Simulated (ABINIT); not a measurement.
Input of an ABINIT 10.8.3 (patched build) run:

File run.abi:

```
# Datasets: ground state, then fixed potential
ndtset 2

# Pseudopotentials
pp_dirpath "./"
pseudos "Ir.GGA_PBE-JTH.xml, Sn.GGA_PBE-JTH.xml"

# Structure
acell 4.4816427792 4.4816427792 4.4816427792 Angstrom
rprim
     0.0000000000     0.7071067812     0.7071067812
     0.7071067812     0.0000000000     0.7071067812
     0.7071067812     0.7071067812     0.0000000000
ntypat 2
znucl 77 50
natom 3
typat 1 2 2
xred
     0.0000000000     0.0000000000     0.0000000000
     0.7500000000     0.7500000000     0.7500000000
     0.2500000000     0.2500000000     0.2500000000

# Plane-wave basis
ecut 26.0
pawecutdg 48.0

# Exchange and correlation
ixc -497498
usekden 1
pawxcdev 0

# Bands and occupations
occopt 3
tsmear 0.05 eV

# SCF cycle
nstep 100

# Output
iomode 3
prtwf 0
prteig 0
prtebands 0
enunit 1
prtden1 1
prtkden1 1

# Dataset 1
kptopt1 1
ngkpt1 7 7 7
nshiftk1 1
shiftk1 0.0 0.0 0.0
nband1 26
tolvrs1 1.0e-7

# Dataset 2: bands along G-X-W-K-G-L-U-W-L-K
iscf2 -2
getden2 1
getkden2 1
nband2 32
nbdbuf2 4
tolwfr2 1.0e-11
kptopt2 -9
ndivsm2 5
prteig2 1
prtvol2 -3
kptbounds2
     0.0000000000     0.0000000000     0.0000000000
     0.5000000000     0.0000000000     0.5000000000
     0.5000000000     0.2500000000     0.7500000000
     0.3750000000     0.3750000000     0.7500000000
     0.0000000000     0.0000000000     0.0000000000
     0.5000000000     0.5000000000     0.5000000000
     0.6250000000     0.2500000000     0.6250000000
     0.5000000000     0.2500000000     0.7500000000
     0.5000000000     0.5000000000     0.5000000000
     0.3750000000     0.3750000000     0.7500000000
```

Potentials or basis: JTH PAW PBE v2.0.

Launch:

```console
$ abinit run.abi > log 2>&1
```

**Question.** Predict the band gap on the k mesh.

**Answer.** None (metal or under the smearing width).

**Question.** Estimate the pressure.

**Answer.** 1.4 GPa.

Levels at the corners of the path, in eV from the Fermi level:
| point | band 18 | band 19 | band 20 | band 21 | band 22 | band 23 | band 24 | band 25 | band 26 | band 27 |
| --- | --- | --- | --- | --- | --- | --- | --- | --- | --- | --- |
| Γ | -2.30 | -2.30 | -1.93 | 3.79 | 3.79 | 3.79 | 4.17 | 4.17 | 4.17 | 4.92 |
| X | -3.09 | -2.59 | -2.59 | -2.32 | -2.13 | 1.51 | 3.61 | 8.76 | 8.76 | 8.99 |
| W | -2.61 | -2.61 | -2.57 | -2.17 | -0.89 | 3.68 | 3.68 | 5.81 | 6.24 | 7.73 |
| K | -3.25 | -2.83 | -2.27 | -1.63 | -1.28 | 2.12 | 5.00 | 6.10 | 6.37 | 8.38 |
| Γ | -2.30 | -2.30 | -1.93 | 3.79 | 3.79 | 3.79 | 4.17 | 4.17 | 4.17 | 4.92 |
| L | -3.01 | -2.20 | -2.20 | -0.07 | -0.07 | 1.61 | 2.92 | 4.45 | 4.45 | 9.32 |
| U | -3.25 | -2.83 | -2.27 | -1.63 | -1.28 | 2.12 | 5.00 | 6.10 | 6.37 | 8.38 |
| W | -2.61 | -2.61 | -2.57 | -2.17 | -0.89 | 3.68 | 3.68 | 5.81 | 6.24 | 7.73 |
| L | -3.01 | -2.20 | -2.20 | -0.07 | -0.07 | 1.61 | 2.92 | 4.45 | 4.45 | 9.32 |
| K | -3.25 | -2.83 | -2.27 | -1.63 | -1.28 | 2.12 | 5.00 | 6.10 | 6.37 | 8.38 |

Caveat: the PAW data sets were made with another functional, which shifts forces and pressure a little; spin-orbit coupling is left out, which moves the levels of the heavy elements.

Run time: a run of the r2SCAN band structure behind this (3 atoms in its input) took 12 min on one thread of Arm Neoverse V2. The host was shared with other jobs.
